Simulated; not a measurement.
SrCu2As2:

```xyz
5
Lattice="-2.0928 2.0928 5.4109 2.0928 -2.0928 5.4109 2.0928 2.0928 -5.4109" Properties=species:S:1:pos:R:3 pbc="T T T"
Sr    0.0000    0.0000    0.0000
As    0.0000    0.0000    4.0070
As    0.0000    0.0000    6.8149
Cu    0.0000    2.0928    2.7055
Cu    2.0928    0.0000    2.7055
```

The cell is a database's computed one.

Base run:

| Property | Result |
| --- | --- |
| Program | unnamed code |
| Functional | BLYP |
| Potentials or basis | built-in PAW |
| Cutoff | 420 eV (not typed: the program's choice for these potentials) |
| k mesh | 9 × 9 × 9 |
| Occupations | fermi-dirac, width 0.05 eV |
| Spin | no spin polarisation |

Its results: band gap on the k mesh none (metal or under the smearing width); pressure 6.9 GPa; largest force 0.287 eV/Å.

Task: After a change of settings the same cell gave: band gap on the k mesh none (metal or under the smearing width); pressure 4.6 GPa; largest force 0.268 eV/Å. Which change was it?
A. functional from BLYP to RPBE
B. functional from BLYP to r2SCAN; cutoff from 420 eV (not typed: the program's choice for these potentials) to 500 eV (not typed: the program's choice for these potentials)
C. functional from BLYP to PBE; occupations from fermi-dirac, width 0.05 eV to gaussian, width 0.012 eV

Result: A.

Caveats: the PAW data sets come from PBE, with cores solved anew for the run's functional, which leaves a small shift of forces and pressure.

Timing: 5 timed runs behind this (inputs of 5 atoms) needed 5.8 to 25 s of wall time each (median 14 s), on 2 threads of Intel Xeon Platinum 8488C (Sapphire Rapids). For example: PBE single point, 5.8 s; RPBE band structure, 14 s; BLYP band structure, 14 s; r2SCAN band structure, 25 s. Each time covers all that its run computed. The hosts were shared, so the times are rough. The program was a development build.
